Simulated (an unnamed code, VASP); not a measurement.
## Cd in VASP and in the unnamed code

```
CELL_PARAMETERS angstrom
0.00000 2.06398 2.06398
2.06398 0.00000 2.06398
2.06398 2.06398 0.00000
ATOMIC_POSITIONS crystal
Cd 0.00000 0.00000 0.00000
```

Alike in both runs: task relaxation of cell and atoms; functional PBE; k mesh 8 × 8 × 8; occupations gaussian, width 0.1 eV; no spin polarisation.

|  | VASP | unnamed code |
| --- | --- | --- |
| version | VASP 6.6.1 | unnamed code |
| potentials or method | VASP PAW PBE potentials, release 64 (Cd) | scalar-relativistic, plane waves, PAW |
| plane-wave cutoff (eV) | 600 | 420 |
| valence electrons in the cell | 12 | 20 |

```tsv
	VASP	unnamed code	unnamed code less VASP
gap on the k mesh at the Fermi level, each at its own relaxed structure (eV)	none	none	-
relaxed volume (Å³/atom)	22.87	22.84	-0.028
relaxed cell length with the largest relative difference (Å)	3.186	3.185	-0.0013
energy change over the relaxation (meV/atom)	-301	-287	+13.6
```

A gap of «none» marks a metal or a gap that the smearing closes. The two sets of potentials don't hold the same shells in valence.

Caveats: the volume moved by over 15 % (VASP).

Run times:

- unnamed code: 3.5 s of wall time on 1 thread of an Arm Neoverse V2, started by `dft run input.yaml --threads 1 --pin off --max-ram 2560MiB --backend cpu --events-out ev --progress --plain --runs-dir out`.

Each run was timed once on a shared host, so it is rough. The unnamed code's time covers its whole relaxation, of 7 steps. The unnamed code was a development build.
